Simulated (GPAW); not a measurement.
# HgSe (F-43m) in GPAW: settings compared, part 2 of 3

GPAW 26.7.0. Earlier steps stand in the parts before.

## (3) Fermi surface, WC

The input, run.py:

```python
import json
import numpy as np
from ase.dft.bandgap import bandgap
from ase.io import read, write
from ase.units import GPa
from gpaw import GPAW, PW, setup_paths

setup_paths.insert(0, '.')

atoms = read('HgSe.cif')

calc = GPAW(mode=PW(510),
            xc='WC',
            kpts={'size': (5, 5, 5), 'gamma': True},
            occupations={'name': 'fermi-dirac', 'width': 0.01},
            nbands=18,
            convergence={'density': 1e-05, 'energy': 1e-05},
            maxiter=150,
            txt='gpaw.txt')
atoms.calc = calc
energy = atoms.get_potential_energy()
forces = atoms.get_forces()
stress = atoms.get_stress()
calc.write('gs.gpw')
write('result.traj', atoms)
print(f'Energy: {energy:.6f} eV')
print('Forces (eV/A):')
print(forces.round(4))
print('Stress (GPa):', (stress / GPa).round(3))
print('Fermi level:', round(calc.get_fermi_level(), 4), 'eV')
print(f'Gap: {bandgap(calc)[0]:.4f} eV, direct: {bandgap(calc, direct=True)[0]:.4f} eV')

size = (8, 8, 8)
dense = calc.fixed_density(kpts={'size': size, 'gamma': True}, update_fermi_level=True,
                           convergence={'bands': 'CBM+2.0', 'eigenstates': 1e-7}, txt='dense.txt')
ef = dense.get_fermi_level()
index = np.round(dense.get_bz_k_points() * size).astype(int) % size
recip = 2 * np.pi * atoms.cell.reciprocal()
sheets = []
for s, e_kn in enumerate(dense.eigenvalues()):
    for n in range(e_kn.shape[1] - 2):
        if e_kn[:, n].min() < ef < e_kn[:, n].max():
            e = np.empty(size)
            e[tuple(index.T)] = e_kn[dense.get_bz_to_ibz_map(), n] - ef
            de = np.array([(np.roll(e, -1, c) - np.roll(e, 1, c)) * size[c] / 2 for c in range(3)])
            v = np.linalg.norm(np.einsum('vc,cxyz->vxyz', np.linalg.inv(recip), de), axis=0)
            w = np.exp(-(e / 0.1)**2) / (0.1 * np.pi**0.5)
            sheets.append({'spin': s, 'band': n, 'filled': (e < 0).mean(), 'dos': w.mean(), 'bottom': e.min(), 'top': e.max(),
                           'velocity': (w * v).sum() / w.sum() * 1.519267e5, 'slice': e[:, :, 0].round(3).tolist()})
            print(f'spin {s} band {n}: filled share {sheets[-1]["filled"]:.3f}, from {e.min():.3f} to {e.max():.3f} eV,',
                  f'{w.mean():.3f} states/eV, mean velocity {sheets[-1]["velocity"]:.3e} m/s')
print('Fermi level on the dense mesh:', round(ef, 4), 'eV,', len(sheets), 'sheets')
json.dump({'ef': ef, 'sheets': sheets}, open('fermi.json', 'w'))
```

The input, HgSe.cif:

```cif
data_HgSe
_cell_length_a 4.29779502
_cell_length_b 4.29779502
_cell_length_c 4.29779502
_cell_angle_alpha 60.00000000
_cell_angle_beta 60.00000000
_cell_angle_gamma 60.00000000
_space_group_name_H-M_alt 'P1'
_space_group_name_Hall 'P 1'
_space_group_IT_number 1
loop_
_space_group_symop_operation_xyz
'x,y,z'
loop_
_atom_site_label
_atom_site_type_symbol
_atom_site_symmetry_multiplicity
_atom_site_Wyckoff_symbol
_atom_site_fract_x
_atom_site_fract_y
_atom_site_fract_z
_atom_site_occupancy
Hg1 Hg 1 a 0.0000000000 0.0000000000 0.0000000000 1
Se1 Se 1 a 0.7500000000 0.7500000000 0.7500000000 1
```

Potentials or basis: PAW data sets generated in the run's folder for this functional, pw.

Command:

```bash
> gpaw-setup -f WC Hg Se
> OMP_NUM_THREADS=1 python run.py
```

gpaw.txt:

```text
__  _  _
 | _ |_)|_||  |
 |__||  | ||/\| - 26.7.0

Input parameters:
  mode=PW(ecut=510.0),
  convergence={'density': 1e-05, 'energy': 1e-05},
  kpts=MonkhorstPack(size=(5, 5, 5), gamma=True),
  maxiter=150,
  nbands=18,
  occupations=Occupations(name='fermi-dirac', width=0.01),
  xc=XC(name='WC')

Diagonalizing LCAO Hamiltonian
Converting LCAO to pw mode

                          Se

       Hg

Atoms  # Å, Bohr magnetons
|   | symbol |        x |        y |        z |    initial magnetic moments |
|---|--------|----------|----------|----------|-----------------------------|
| 0 |     Hg | 0.000000 | 0.000000 | 0.000000 | ( 0.0000,  0.0000,  0.0000) |
| 1 |     Se | 6.446693 | 3.722000 | 2.631851 | ( 0.0000,  0.0000,  0.0000) |

Unit cell  # Å
| periodic |        x |        y |        z |  lengths |    angles |
|----------|----------|----------|----------|----------|-----------|
|      yes | 4.297795 | 0.000000 | 0.000000 | 4.297795 | 60.000000 |
|      yes | 2.148898 | 3.722000 | 0.000000 | 4.297795 | 60.000000 |
|      yes | 2.148898 | 1.240667 | 3.509135 | 4.297795 | 60.000000 |

Number of symmetries: 24
Symmetry operations  # r_c * U_cc + t_c -> r_c
|    | kind |            matrix            |
|----|------|------------------------------|
|  0 |  E   |  1, 0, 0,  0, 1, 0,  0, 0, 1 |
|  1 |  σ   |  1, 0, 0,  0, 0, 1,  0, 1, 0 |
|  2 |  σ   |  1, 0,-1,  0, 1,-1,  0, 0,-1 |
|  3 |  C3  |  1, 0,-1,  0, 0,-1,  0, 1,-1 |
|  4 |  C3  |  1,-1, 0,  0,-1, 1,  0,-1, 0 |
|  5 |  σ   |  1,-1, 0,  0,-1, 0,  0,-1, 1 |
|  6 |  σ   |  0, 1, 0,  1, 0, 0,  0, 0, 1 |
|  7 |  C3  |  0, 1, 0,  0, 0, 1,  1, 0, 0 |
|  8 |  C2  |  0, 1,-1,  1, 0,-1,  0, 0,-1 |
|  9 |  S4  |  0, 1,-1,  0, 0,-1,  1, 0,-1 |
| 10 |  C3  |  0, 0, 1,  1, 0, 0,  0, 1, 0 |
| 11 |  σ   |  0, 0, 1,  0, 1, 0,  1, 0, 0 |
| 12 |  S4  |  0, 0,-1,  1, 0,-1,  0, 1,-1 |
| 13 |  C3  |  0, 0,-1,  0, 1,-1,  1, 0,-1 |
| 14 |  S4  |  0,-1, 1,  1,-1, 0,  0,-1, 0 |
| 15 |  C2  |  0,-1, 1,  0,-1, 0,  1,-1, 0 |
| 16 |  C3  |  0,-1, 0,  1,-1, 0,  0,-1, 1 |
| 17 |  S4  |  0,-1, 0,  0,-1, 1,  1,-1, 0 |
| 18 |  S4  | -1, 1, 0, -1, 0, 1, -1, 0, 0 |
| 19 |  C3  | -1, 1, 0, -1, 0, 0, -1, 0, 1 |
| 20 |  C3  | -1, 0, 1, -1, 1, 0, -1, 0, 0 |
| 21 |  S4  | -1, 0, 1, -1, 0, 0, -1, 1, 0 |
| 22 |  σ   | -1, 0, 0, -1, 1, 0, -1, 0, 1 |
| 23 |  C2  | -1, 0, 0, -1, 0, 1, -1, 1, 0 |

BZ-sampling:
  Number of BZ points: 125
  Number of IBZ points: 10

  Monkhorst-Pack size: [5, 5, 5]
  Monkhorst-Pack shift: [0, 0, 0]

K-points  # in reciprocal-cell coordinates
|   |                                coordinates |     weight |
|---|--------------------------------------------|------------|
| 0 | (  0.00000000,   0.00000000,   0.00000000) | 0.00800000 |
| 1 | (  0.20000000,   0.20000000,   0.00000000) | 0.04800000 |
| 2 | (  0.20000000,   0.20000000,   0.20000000) | 0.06400000 |
| 3 | (  0.40000000,   0.20000000,  -0.20000000) | 0.19200000 |
| 4 | (  0.40000000,   0.20000000,   0.20000000) | 0.09600000 |
| 5 | (  0.40000000,   0.40000000,  -0.40000000) | 0.19200000 |
| 6 | (  0.40000000,   0.40000000,  -0.20000000) | 0.09600000 |
| 7 | (  0.40000000,   0.40000000,   0.00000000) | 0.04800000 |
| 8 | (  0.40000000,   0.40000000,   0.20000000) | 0.19200000 |
| 9 | (  0.40000000,   0.40000000,   0.40000000) | 0.06400000 |

Plane wave coefficients: 1479
Cutoff: 510.0 eV

Spin-components: 1 (collinear spins)
Bands:           18
Projectors:      11
Spin-degeneracy: 2
Datatype:        complex128

Parallelization:
  kpt:    1
  domain: 1
  band:   1

Density:
  Valence electrons: 24.0
  Components: 1
  Grid points: [24 24 24]
  Charge: 0.0  # |e|

Potential:
  Grid points: [24 24 24]

species:
  Hg:
    name:    Mercury
    Z:       80.0
    valence: 18
    core:    62
    charge:  0.0  # [|e|]
    compensation charges:
      type: gauss
      rc: 0.41  # [Å]
      lmax: 2
    cutoffs:
      filter: 2.17  # [Å]
      core: 2.06  # [Å]
    projectors
    | kind |    occ | energy [eV] | rcut [Å] |
    |------|--------|-------------|----------|
    |   6s |  2.000 |      -6.841 |    1.307 |
    |   5p |  6.000 |     -66.595 |    1.291 |
    |   6p |  0.000 |      -0.990 |    1.291 |
    |   5d | 10.000 |      -9.900 |    1.302 |
    |    s |        |      20.371 |    1.307 |
    |    d |        |      17.311 |    1.302 |

    Using partial waves for Hg as LCAO basis

  Se:
    name:    Selenium
    Z:       34.0
    valence: 6
    core:    28
    charge:  0.0  # [|e|]
    compensation charges:
      type: gauss
      rc: 0.27  # [Å]
      lmax: 2
    cutoffs:
      filter: 1.77  # [Å]
      core: 2.67  # [Å]
    projectors
    | kind |    occ | energy [eV] | rcut [Å] |
    |------|--------|-------------|----------|
    |   4s |  2.000 |     -17.303 |    0.847 |
    |   4p |  4.000 |      -6.511 |    1.005 |
    |    s |        |       9.908 |    0.847 |
    |    p |        |      20.701 |    1.005 |
    |    d |        |       0.000 |    0.847 |

    Using partial waves for Se as LCAO basis

Reference energy: -599210.667637  # eV

eigensolver:
  PPCG
  Converge bands: occupied
  niter=2

density mixing:
  MSR1-Mixer
  Pratt-step length: 0.05
  Maximum mixing coefficient: 0.75
  Old densities: 10
  SVD Regularization: 0.005
  Good broyden scale: 1.0
  Trust region scale: 1.0
  Backstep threshold: 4.0
  History deletion threshold: 6.0
  Fourier metric: weight=20.0, sigma=0.015

occupation numbers:
  Fermi-Dirac:
    width: 0.0100  # eV

poisson solver:
  ecut: 4080.0  # eV

xc functional:
  name: WC with 2 nearest neighbor stencil

convergence criteria:
- Maximum integral of absolute [dens]ity change: 1e-05 electrons / valence electron
- Maximum [total energy] change in last 3 cyles: 1e-05 eV / valence electron
- Maximum integral of absolute [eigenst]ate change: 4e-08 eV^2 / valence electron
maximum number of iterations: 150

SCF iterations
|iter     | |      energy | eigst |  dens |
|---------|-|-------------|-------|-------|
|iter:   1| |   -5.654386 | -0.21 |       |
|iter:   2| |   -5.595142 | -2.23 | -1.39 |
|iter:   3| |   -5.436877 | -1.84 | -1.43 |
|iter:   4| |   -5.447967 | -2.72 | -1.91 |
|iter:   5| |   -5.451955 | -3.28 | -2.30 |
|iter:   6| |   -5.452166 | -4.78 | -3.33 |
|iter:   7| |   -5.452212 | -5.14 | -3.73 |
|iter:   8| |   -5.452213c| -6.79 | -4.35 |
|iter:   9| |   -5.452213c| -7.57c| -5.01c|

Converged in 9 steps
Energy contributions relative to reference atoms: (reference = -599210.667637)

Energy contributions:
  Kinetic:          31.405839
  Coulomb:         -26.176714
  Zero:             -2.242021
  External:          0.000000
  Xc:               -8.439164
  Entropy:          -0.000306
  Spinorbit:         0.000000
  ----------------------------
  Free energy:      -5.452366
  Extrapolated:     -5.452213

dipole moment: (-24.797448, -14.316813, -10.123516)  # |e|*Ang

Fermi level: 4.328
Eigenvalues  # (at kpt = [0.000, 0.000, 0.000])
| band index |      eig [eV] | occ [0-2] |
|------------|---------------|-----------|
|          0 |       -58.750 |     2.000 |
|        ... |               |           |
|          5 |        -2.962 |     2.000 |
|          6 |        -2.962 |     2.000 |
|          7 |        -2.237 |     2.000 |
|          8 |        -2.237 |     2.000 |
|          9 |         3.366 |     2.000 |
|         10 |         4.321 |     1.333 |
|         11 |         4.321 |     1.333 |
|         12 |         4.321 |     1.333 |
|         13 |         9.755 |     0.000 |
|         14 |         9.755 |     0.000 |
|         15 |         9.755 |     0.000 |
|         16 |        12.744 |     0.000 |
|         17 |        15.633 |     0.000 |

No gap
No difference between direct/indirect transitions

Forces  # eV/Ang
|        x |        y |        z |
|----------|----------|----------|
| -0.00000 | -0.00000 |  0.00000 |  # Hg   0
|  0.00000 |  0.00000 | -0.00000 |  # Se   1

Stress tensor  # eV/Ang^3
|         x |         y |         z |
|-----------|-----------|-----------|
| -0.013277 |  0.000000 | -0.000000 |
| -0.000000 | -0.013277 | -0.000000 |
| -0.000000 |  0.000000 | -0.013277 |

# Writing to gs.gpw (mode='')
```

Results:

```yaml
Free_energy: -5.4524 eV
Pressure: 2.1 GPa
Band_gap_on_the_k_mesh: none (metal or under the smearing width)
```

Caveat: the k mesh is coarse; the cutoff is short for stress and forces, so pressures can be off by a GPa or more.

## (4) Equation of state, SOGGA

The input, run.py:

```python
from ase.eos import EquationOfState
from ase.io import Trajectory, read
from ase.units import GPa
from gpaw import GPAW, PW, setup_paths

setup_paths.insert(0, '.')

atoms = read('POSCAR')

traj = Trajectory('eos.traj', 'w')
volumes, energies = [], []
for x in [0.94, 0.96, 0.98, 1.0, 1.02, 1.04, 1.06]:
    a = atoms.copy()
    a.set_cell(atoms.cell * x**(1 / 3), scale_atoms=True)
    calc = GPAW(mode=PW(600),
                xc='GGA_X_SOGGA+GGA_C_PBE_SOL',
                kpts={'size': (6, 6, 6), 'gamma': True},
                occupations={'name': 'fermi-dirac', 'width': 0.05},
                nbands=18,
                convergence={'density': 1e-05, 'energy': 1e-05},
                maxiter=150,
                txt=f'eos-{x:.2f}.txt')
    a.calc = calc
    energies.append(a.get_potential_energy(force_consistent=True))
    volumes.append(a.get_volume())
    p = -a.get_stress()[:3].mean() / GPa
    calc.write(f'eos-{x:.2f}.gpw')
    traj.write(a)
    print(f'{x:.2f} {volumes[-1]:10.4f} A^3 {energies[-1]:14.6f} eV {p:9.3f} GPa', flush=True)

v0, e0, B = EquationOfState(volumes, energies, eos='birchmurnaghan').fit()
print(f'V0 = {v0:.4f} A^3, E0 = {e0:.6f} eV, B0 = {B / GPa:.2f} GPa')
```

The input, POSCAR:

```
HgSe
1.0
    0.0000000000      3.0390000000      3.0390000000
    3.0390000000      0.0000000000      3.0390000000
    3.0390000000      3.0390000000      0.0000000000
Hg Se
1 1
Direct
    0.0000000000      0.0000000000      0.0000000000
    0.7500000000      0.7500000000      0.7500000000
```

Potentials or basis: PAW data sets generated in the run's folder for this functional, pw.

Command:

```bash
> gpaw-setup -f GGA_X_SOGGA+GGA_C_PBE_SOL Hg Se
> OMP_NUM_THREADS=1 python run.py
```

The log of the run:

```text
__  _  _
 | _ |_)|_||  |
 |__||  | ||/\| - 26.7.0

Input parameters:
  mode=PW(ecut=600.0),
  convergence={'density': 1e-05, 'energy': 1e-05},
  kpts=MonkhorstPack(size=(6, 6, 6), gamma=True),
  maxiter=150,
  nbands=18,
  occupations=Occupations(name='fermi-dirac', width=0.05),
  xc=XC(name='GGA_X_SOGGA+GGA_C_PBE_SOL')

Diagonalizing LCAO Hamiltonian
Converting LCAO to pw mode

                     Se

       Hg

Atoms  # Å, Bohr magnetons
|   | symbol |        x |        y |        z |    initial magnetic moments |
|---|--------|----------|----------|----------|-----------------------------|
| 0 |     Hg | 0.000000 | 0.000000 | 0.000000 | ( 0.0000,  0.0000,  0.0000) |
| 1 |     Se | 4.496891 | 4.496891 | 4.496891 | ( 0.0000,  0.0000,  0.0000) |

Unit cell  # Å
| periodic |        x |        y |        z |  lengths |    angles |
|----------|----------|----------|----------|----------|-----------|
|      yes | 0.000000 | 2.997927 | 2.997927 | 4.239710 | 60.000000 |
|      yes | 2.997927 | 0.000000 | 2.997927 | 4.239710 | 60.000000 |
|      yes | 2.997927 | 2.997927 | 0.000000 | 4.239710 | 60.000000 |

Number of symmetries: 24
Symmetry operations  # r_c * U_cc + t_c -> r_c
|    | kind |            matrix            |
|----|------|------------------------------|
|  0 |  E   |  1, 0, 0,  0, 1, 0,  0, 0, 1 |
|  1 |  σ   |  1, 0, 0,  0, 0, 1,  0, 1, 0 |
|  2 |  σ   |  1, 0,-1,  0, 1,-1,  0, 0,-1 |
|  3 |  C3  |  1, 0,-1,  0, 0,-1,  0, 1,-1 |
|  4 |  C3  |  1,-1, 0,  0,-1, 1,  0,-1, 0 |
|  5 |  σ   |  1,-1, 0,  0,-1, 0,  0,-1, 1 |
|  6 |  σ   |  0, 1, 0,  1, 0, 0,  0, 0, 1 |
|  7 |  C3  |  0, 1, 0,  0, 0, 1,  1, 0, 0 |
[... 143 lines left out ...]
- Maximum integral of absolute [dens]ity change: 1e-05 electrons / valence electron
- Maximum [total energy] change in last 3 cyles: 1e-05 eV / valence electron
- Maximum integral of absolute [eigenst]ate change: 4e-08 eV^2 / valence electron
maximum number of iterations: 150

SCF iterations
|iter     | |      energy | eigst |  dens |
|---------|-|-------------|-------|-------|
|iter:   1| |   -5.863775 | -0.13 |       |
|iter:   2| |   -5.804026 | -2.22 | -1.39 |
|iter:   3| |   -5.638118 | -1.85 | -1.43 |
|iter:   4| |   -5.648406 | -2.71 | -1.90 |
|iter:   5| |   -5.652767 | -3.23 | -2.28 |
|iter:   6| |   -5.653023 | -4.67 | -3.30 |
|iter:   7| |   -5.653072 | -5.10 | -3.73 |
|iter:   8| |   -5.653073c| -6.77 | -4.36 |
|iter:   9| |   -5.653073c| -7.62c| -5.04c|

Converged in 9 steps
Energy contributions relative to reference atoms: (reference = -599067.275343)

Energy contributions:
  Kinetic:          34.381997
  Coulomb:         -28.464231
  Zero:             -2.222033
  External:          0.000000
  Xc:               -9.348328
  Entropy:          -0.000954
  Spinorbit:         0.000000
  ----------------------------
  Free energy:      -5.653550
  Extrapolated:     -5.653073

dipole moment: (-17.193225, -17.193225, -17.193225)  # |e|*Ang

Fermi level: 4.882
Eigenvalues  # (at kpt = [0.000, 0.000, 0.000])
| band index |      eig [eV] | occ [0-2] |
|------------|---------------|-----------|
|          0 |       -58.382 |     2.000 |
|        ... |               |           |
|          5 |        -2.698 |     2.000 |
|          6 |        -2.698 |     2.000 |
|          7 |        -1.902 |     2.000 |
|          8 |        -1.902 |     2.000 |
|          9 |         3.958 |     2.000 |
|         10 |         4.846 |     1.348 |
|         11 |         4.846 |     1.348 |
|         12 |         4.846 |     1.348 |
|         13 |        10.222 |     0.000 |
|         14 |        10.222 |     0.000 |
|         15 |        10.222 |     0.000 |
|         16 |        13.350 |     0.000 |
|         17 |        16.222 |     0.000 |

No gap
No difference between direct/indirect transitions

Stress tensor  # eV/Ang^3
|         x |         y |         z |
|-----------|-----------|-----------|
| -0.028363 | -0.000000 |  0.000000 |
| -0.000000 | -0.028363 |  0.000000 |
|  0.000000 |  0.000000 | -0.028363 |

# Writing to eos-0.96.gpw (mode='')
```

stdout:

```text
0.94    52.7655 A^3      -5.615923 eV     6.170 GPa
0.96    53.8882 A^3      -5.653550 eV     4.544 GPa
0.98    55.0108 A^3      -5.680349 eV     3.097 GPa
1.00    56.1335 A^3      -5.697652 eV     1.809 GPa
1.02    57.2562 A^3      -5.706393 eV     0.662 GPa
1.04    58.3788 A^3      -5.707572 eV    -0.360 GPa
1.06    59.5015 A^3      -5.701978 eV    -1.269 GPa
V0 = 57.9973 A^3, E0 = -5.707966 eV, B0 = 51.73 GPa
```

eos-0.94.txt:

```text
SCF iterations
|iter     | |      energy | eigst |  dens |
|---------|-|-------------|-------|-------|
|iter:   1| |   -5.829798 | -0.11 |       |
|iter:   2| |   -5.769640 | -2.21 | -1.39 |
|iter:   3| |   -5.600493 | -1.85 | -1.43 |
|iter:   4| |   -5.610622 | -2.72 | -1.91 |
|iter:   5| |   -5.615135 | -3.21 | -2.28 |
[... 37 lines left out ...]
|         14 |        10.468 |     0.000 |
|         15 |        10.468 |     0.000 |
|         16 |        13.672 |     0.000 |
|         17 |        16.540 |     0.000 |

No gap
No difference between direct/indirect transitions

Stress tensor  # eV/Ang^3
|         x |         y |         z |
|-----------|-----------|-----------|
| -0.038509 | -0.000000 | -0.000000 |
| -0.000000 | -0.038509 |  0.000000 |
| -0.000000 |  0.000000 | -0.038509 |

# Writing to eos-0.94.gpw (mode='')
```

Hardware: 1 thread of Intel Xeon at 2.50GHz (Skylake/Cascade Lake), shared host.

Results:

```yaml
Equilibrium_volume: 29.00 Å³/atom
Bulk_modulus: 52 GPa
Pressure_derivative_of_the_bulk_modulus: 5.0
```

Energy against volume, from the lowest point:
```tsv
volume (Å³/atom)	energy (meV/atom)
26.383	45.82
26.944	27.01
27.505	13.61
28.067	4.96
28.628	0.59
29.189	0.00
29.751	2.80
```

The run has no spin-orbit coupling, so splittings on Hg are missing.

## (5) Equation of state, PBE

run.py, as its differences from that of step 4:

```diff
@@ -1,3 +1,4 @@
+from ase import Atoms
 from ase.eos import EquationOfState
-from ase.io import Trajectory, read
+from ase.io import Trajectory
 from ase.units import GPa
@@ -7,3 +8,9 @@
 
-atoms = read('POSCAR')
+atoms = Atoms(['Hg', 'Se'],
+              cell=[[0.0, 3.039, 3.039],
+                    [3.039, 0.0, 3.039],
+                    [3.039, 3.039, 0.0]],
+              scaled_positions=[[0.0, 0.0, 0.0],
+                                [0.75, 0.75, 0.75]],
+              pbc=True)
 
@@ -15,6 +22,7 @@
     calc = GPAW(mode=PW(600),
-                xc='GGA_X_SOGGA+GGA_C_PBE_SOL',
+                xc='PBE',
                 kpts={'size': (6, 6, 6), 'gamma': True},
                 occupations={'name': 'fermi-dirac', 'width': 0.05},
-                nbands=18,
+                setups={'Hg': 'jth', 'Se': 'jth'},
+                nbands=-9,
                 convergence={'density': 1e-05, 'energy': 1e-05},
```

Potentials or basis: JTH PAW 2.0, PBE, pw.

Command:

```bash
> OMP_NUM_THREADS=1 python run.py
```

Hardware: 1 thread of Intel Xeon at 2.50GHz (Skylake/Cascade Lake), shared host.

It converged, with:

```
Equilibrium volume : 31.00 Å³/atom (rough: see the caveat)
Bulk modulus       : 31 GPa (rough)
```

Energy against volume, from the lowest point:
```tsv
volume (Å³/atom)	energy (meV/atom)
26.383	112.81
26.944	81.17
27.505	53.03
28.067	33.80
28.628	17.19
29.189	9.73
29.751	0.00
```

Caveat: the energies scatter about the fit; the fit is doubtful: noisy points or a state that changes with volume; the minimum lies near or beyond the end of the volumes run; the program truncates these outside data sets. The run has no spin-orbit coupling, so splittings on Hg are missing.

(Part 2 of 3 ends here.)
